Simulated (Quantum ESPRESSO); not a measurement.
HgS under changes of volume

One of the cells (25.047 Å³/atom); the others are scaled copies at fixed shape and fractional positions:

```
CELL_PARAMETERS angstrom
0.00000 2.92585 2.92585
2.92585 0.00000 2.92585
2.92585 2.92585 0.00000
ATOMIC_POSITIONS crystal
Hg 0.00000 0.00000 0.00000
S 0.75000 0.75000 0.75000
```

Measurements of this composition are mostly on another form, of space group No. 152.

| Item | Value |
| --- | --- |
| Program | Quantum ESPRESSO 7.5 |
| Functional | HCTH |
| Potentials or basis | PseudoDojo 0.4.1 SR PBE standard |
| Cutoff | 898 eV |
| Density cutoff | 3592 eV |
| k mesh | 8 × 8 × 8 |
| Occupations | fermi-dirac, width 0.05 eV |
| Spin | no spin polarisation |

```csv
volume (Å³/atom),energy over the lowest point (meV/atom),pressure (GPa)
23.544,120.03,11.1
24.045,88.09,9.3
24.546,61.60,7.6
25.047,40.03,6.2
25.548,?,?
26.049,9.66,3.6
26.550,0.00,2.5
```

Task: What does the run at 25.548 Å³/atom give?

Result: Energy over the lowest point 22.87 meV/atom; pressure 4.8 GPa.

Worked out: A Birch-Murnaghan fit of order 3 (a polynomial in V^(-2/3)) to the other rows has no minimum within the range. It gives 22.87 meV/atom at 25.548 Å³/atom, against the run's 22.87, and -dE/dV = 4.8 GPa, against 4.8.

Energies are extrapolated to zero smearing.

Caveats: the potentials were made for another functional, which shifts forces and pressure.

Run times: 7 timed runs behind this (HCTH single point; inputs of 2 atoms) needed 18 to 35 s of wall time each (median 28 s), on one thread of AMD EPYC 7B13 (Zen 3). Launch command: `OMP_NUM_THREADS=1 pw.x -in pw.in > pw.out`. The hosts were shared with other jobs.
